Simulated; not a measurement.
**Y2Ni7 (R-3m): from the first guess to the electronic structure**

What volume does Y2Ni7 (R-3m) take, and is it a metal or an insulator at this level? The pressure is brought towards zero step by step, and the electronic structure follows.

Program: an electronic-structure code. Level of theory: DFT PBE, scalar-relativistic, plane waves, PAW. These are calculated values, not measurements.

**The experiment to reproduce.**

Y₂Ni₇, rhombohedral Gd₂Co₇-type phase (R-3m): measured structure, magnetism and heat capacity

Y₂Ni₇ is a ferromagnet at low temperature, described as weak and itinerant [1]. In an annealed arc-melted polycrystal, the temperature derivative of the susceptibility, measured in 2 kOe, puts the Curie temperature near 53 K [1]. In single crystals grown from calcium flux, with about 2% Ca by EDX, the magnetization rises strongly on cooling below 55 K [2]. The two figures rest on different criteria and agree well.

Rietveld refinement of powder X-ray data gives, on hexagonal axes, a = 4.952 Å and c = 36.230 Å for the polycrystal [1], and a = 4.9465(3) Å and c = 36.260(2) Å for a single-phase sample that microprobe analysis shows to be slightly nickel-poor [3]. The differences have opposite signs in a and c, so they are not a uniform scaling of the cell.

The ordered moment is small. The flux-grown crystals saturate quickly at 0.51 μB per formula unit at 2 K [2], or about 0.07 μB per Ni. The polycrystal reaches 0.06 μB per Ni at 4 K and 50 kOe without full saturation, which the source tentatively links to itinerancy [1]. Spin fluctuations probably keep these moments below that of a static mean-field calculation. The Curie–Weiss effective moment, 0.93 μB per Ni from data above 200 K [1], is a paramagnetic quantity, not a measure of the ordered moment itself.

A low-temperature heat capacity fit with electronic, spin-wave and lattice terms gives a linear coefficient of 52.3 mJ/(mol K²), which the source calls enhanced [1]. The Debye temperature of 306 K derived from the same fit [1] is doubtful: the printed T³ coefficient and formula, with nine atoms per formula unit, give roughly 330 K.

Sources

[1] "Investigation of weak itinerant ferromagnetism and critical behavior of Y$_2$Ni$_7$" (2011, arXiv:1111.6343)
[2] "Single crystal growth from light, volatile, and reactive materials using lithium and calcium flux" (2014, arXiv:1402.6004)
[3] "Improvement of reversible H storage capacity by fine tuning of the composition in the pseudo-binary systems A2-xLaxNi7 (A = Gd, Sm, Y, Mg)" (2021, arXiv:2102.04161)

Compared below:

From “Improvement of reversible H storage capacity by fine tuning of the composition in the pseudo-binary systems A2-xLaxNi7 (A = Gd, Sm, Y, Mg)”, 2021, arxiv:2102.04161, for a powder of Y2Ni7: lattice constant a 4.9465 ± 0.0003 Å; lattice constant c 36.26 ± 0.002 Å.

The runs below are set against these values where they give the same quantity.

## 1. The starting structure

Symmetry: R-3m, No. 166, trigonal system. Conventional cell: a = 4.938 Å, b = 4.938 Å, c = 36.107 Å, α = 90.00°, β = 90.00°, γ = 120.00°. Around Y (site symmetry 3m) lie 18 Ni at 2.86 to 3.27 Å. Y (site symmetry 3m) is surrounded by 12 Ni at 2.82 to 3.11 Å and 3 Y at 3.18 Å. Ni (site symmetry 3m) has 6 Ni at 2.43 to 2.45 Å as nearest neighbours. Around Ni (site symmetry 3m) lie 6 Ni at 2.44 Å. Ni (site symmetry m) is surrounded by 7 Ni at 2.43 to 2.51 Å. Ni (site symmetry 2/m) has 8 Ni at 2.44 to 2.47 Å as nearest neighbours. Ni (site symmetry -3m) has 6 Ni at 2.51 Å as nearest neighbours.

As a file:

```cif
data_structure
_symmetry_space_group_name_H-M 'R-3m:H'
_symmetry_Int_Tables_number 166
_cell_length_a 4.9379
_cell_length_b 4.9379
_cell_length_c 36.1068
_cell_angle_alpha 90.000
_cell_angle_beta 90.000
_cell_angle_gamma 120.000
_cell_volume 762.43
loop_
_atom_site_label
_atom_site_type_symbol
_atom_site_symmetry_multiplicity
_atom_site_Wyckoff_symbol
_atom_site_fract_x
_atom_site_fract_y
_atom_site_fract_z
_atom_site_occupancy
Y1 Y 6 c 0.00000 0.00000 0.05044 1
Y2 Y 6 c 0.66667 0.33333 0.18617 1
Ni1 Ni 6 c 0.00000 0.00000 0.27818 1
Ni2 Ni 6 c 0.33333 0.66667 0.27840 1
Ni3 Ni 18 h 0.50038 0.49962 0.10963 1
Ni4 Ni 9 e 0.50000 0.00000 0.00000 1
Ni5 Ni 3 b 0.33333 0.66667 0.16667 1
```

Starting moments: Ni 0.80 μB.

## 2. Full relaxation

Input file input.yaml:

```yaml
crystal:
  lattice:
    - [2.468942016, 1.4254443375, 12.0356145209]
    - [-2.468942016, 1.4254443375, 12.0356145209]
    - [0.0, -2.8508886751, 12.0356145209]
  atoms:
    - { symbol: "Y", position: [0.050436, 0.050436, 0.050436] }
    - { symbol: "Y", position: [0.852838, 0.852838, 0.852838] }
    - { symbol: "Y", position: [0.949564, 0.949564, 0.949564] }
    - { symbol: "Y", position: [0.147162, 0.147162, 0.147162] }
    - { symbol: Ni, position: [0.278181, 0.278181, 0.278181], spin: 0.8 }
    - { symbol: Ni, position: [0.611735, 0.611735, 0.611735], spin: 0.8 }
    - { symbol: Ni, position: [0.610012, 0.108866, 0.610012], spin: 0.8 }
    - { symbol: Ni, position: [0.388265, 0.388265, 0.388265], spin: 0.8 }
    - { symbol: Ni, position: [0.5, 0.5, 0.0], spin: 0.8 }
    - { symbol: Ni, position: [0.891134, 0.389988, 0.389988], spin: 0.8 }
    - { symbol: Ni, position: [0.5, 0.5, 0.5], spin: 0.8 }
    - { symbol: Ni, position: [0.108866, 0.610012, 0.610012], spin: 0.8 }
    - { symbol: Ni, position: [0.721819, 0.721819, 0.721819], spin: 0.8 }
    - { symbol: Ni, position: [0.389988, 0.891134, 0.389988], spin: 0.8 }
    - { symbol: Ni, position: [0.610012, 0.610012, 0.108866], spin: 0.8 }
    - { symbol: Ni, position: [0.5, 0.0, 0.5], spin: 0.8 }
    - { symbol: Ni, position: [0.0, 0.5, 0.5], spin: 0.8 }
    - { symbol: Ni, position: [0.389988, 0.389988, 0.891134], spin: 0.8 }
basis:
  ecutwfc: 420
  ecutrho_ratio: 4
kpoints:
  mp_grid: { grid: [8, 8, 8] }
hamiltonian:
  xc: pbe
scf:
  occupations: { method: gaussian, width: 0.05 }
output:
  forces: true
  stress: true
  eigenvalues: true
  populations: true
magnetization:
  spin_polarized: true
relax:
  f_tol: 0.01
  max_steps: 60
  cell: { stress_tol: 0.04 }
```

Started as:

```console
> dft run input.yaml --threads 8 --pin off --max-ram 22528MiB --backend cpu --events-out ev --progress --plain --runs-dir out
```

What it wrote, shortened:

```text
Warning: RAYON_NUM_THREADS=8 ignored (pool sized by the plan → 8); use --threads N
[...]
Pseudopotentials: kind: paw
Pseudopotential: Y, paw, valence charge 11, recommended cutoff 420 eV (normal), Y.paw
Pseudopotential: Ni, paw, valence charge 18, recommended cutoff 420 eV (normal), Ni.paw
Functional definition: PBE
[...]
Crystal: 18 atoms, lattice volume = 254.144 Å³
Basis set: ecut = 420 eV, 4961 PW (Γ), FFT grids on a1−a3, a2−a3, a3, exchange–correlation on 72×72×180 points (8 copies of the dense FFT grid, shifted against one another)
Bands: 185, of which v1, the nominal top of the filled ones, is band 148 counted from 1 (147 counted from 0)
Symmetry: 12 space group operations
Space group: R-3m (ITA 166), of the structure as read, at distance tolerance 6.3e-5 Å
Magnetic group: BNS 166.97 (UNI 1327), of the structure as read, at distance tolerance 6.3e-5 Å
k-points: 65 of 512
[...]
Starting moments: Σ|m| = 11.2 μB on 14 of 18 sites
[...]
SCF iter   1: F=—  HF=-97163.249005 eV  |F-HF|=—  |Δ(HF+E_count)|=         —  Δρ=9.67e-2 (↑7.97e-2 ↓9.67e-2)  dr2=1.60e2  dr2_m=4.56e-1  M=9.928 μB ∫|m|=11.222 μB  β_m=0.30  ethr=3.10e-3  ⟨swp⟩=4.1  Hψ=69697  notcnv=0  defer=1191
[...]
spin=Collinear: Kerker preconditioning applied to the charge; magnetization (m = ρ↑ − ρ↓) channel mixes plain (no charge-response kernel on spin).
[...]
    - { symbol: Ni, position: [0.6098021886928551, 0.10884824184022701, 0.6098021886928551] }
    - { symbol: Ni, position: [0.38816300463096925, 0.38816300463096925, 0.3881630046309692] }
    - { symbol: Ni, position: [0.5, 0.5, 5.551115123125783e-17] }
    - { symbol: Ni, position: [0.8911517581597731, 0.3901978113071449, 0.3901978113071449] }
    - { symbol: Ni, position: [0.5, 0.5, 0.5] }
    - { symbol: Ni, position: [0.10884824184022701, 0.6098021886928551, 0.6098021886928551] }
    - { symbol: Ni, position: [0.7217414967619522, 0.7217414967619522, 0.7217414967619521] }
    - { symbol: Ni, position: [0.3901978113071449, 0.8911517581597731, 0.3901978113071449] }
    - { symbol: Ni, position: [0.609802188692855, 0.609802188692855, 0.1088482418402269] }
    - { symbol: Ni, position: [0.5, 0.0, 0.5] }
    - { symbol: Ni, position: [0.0, 0.5, 0.5] }
    - { symbol: Ni, position: [0.39019781130714487, 0.39019781130714487, 0.891151758159773] }
--- Löwdin populations: 18 sites ---
  site symbol       q [e]    m [muB]
     0      Y     11.0194    -0.0700
     1      Y     11.0968    -0.0591
     2      Y     11.0194    -0.0700
     3      Y     11.0968    -0.0591
     4     Ni     17.7869     0.2242
     5     Ni     17.7775     0.2319
     6     Ni     17.7693     0.1744
     7     Ni     17.7775     0.2319
     8     Ni     17.7829     0.3249
     9     Ni     17.7693     0.1744
    10     Ni     17.7319     0.1017
    11     Ni     17.7693     0.1744
    12     Ni     17.7869     0.2242
    13     Ni     17.7693     0.1744
    14     Ni     17.7693     0.1744
    15     Ni     17.7829     0.3249
    16     Ni     17.7829     0.3249
    17     Ni     17.7693     0.1744
  spilling = 0.009939 (of n_electrons = 296.000000)
```

Run time: 11 min. Hardware: 8 threads of Arm Neoverse V1, shared host; peak memory 5.1 GiB.

Relaxation path:

| step | energy from step 1 (meV/atom) | largest force component (eV/Å) | pressure (GPa) | volume (Å³/atom) |
| --- | --- | --- | --- | --- |
| 1 | 0.0 | 0.029 | 0.99 | 14.119 |
| 2 | -0.2 | 0.107 | 0.14 | 14.208 |
| 3 | -0.4 | 0.016 | 0.02 | 14.219 |
| 4 | -0.4 | 0.004 | 0.00 | 14.220 |
| 5 | -0.4 | 0.004 | 0.00 | 14.220 |

Step 1 is the start. Step 5 repeats the geometry before it on a plane-wave basis chosen anew for the final cell, which leaves the energy as it was.

Read off: volume 14.220 Å³/atom, pressure 0.00 GPa, metallic, moments in the atoms' spheres Ni 0.23, 0.18, 0.33, 0.10 μB.

## 3. The cell, before and after

The cell before and after:

| cell as typed | before | after | change |
| --- | --- | --- | --- |
| a (Å) | 12.369 | 12.427 | +0.5 % |
| b (Å) | 12.369 | 12.427 | +0.5 % |
| c (Å) | 12.369 | 12.427 | +0.5 % |
| α (°) | 23.03 | 22.95 | -0.08° |
| β (°) | 23.03 | 22.95 | -0.08° |
| γ (°) | 23.03 | 22.95 | -0.08° |
| volume (Å³/atom) | 14.119 | 14.220 | +0.7 % |
| shortest distance (Å) | 2.427 | 2.434 | +0.3 % |
| space group | R-3m | R-3m | same |

(Part 1 of 2 ends here.)
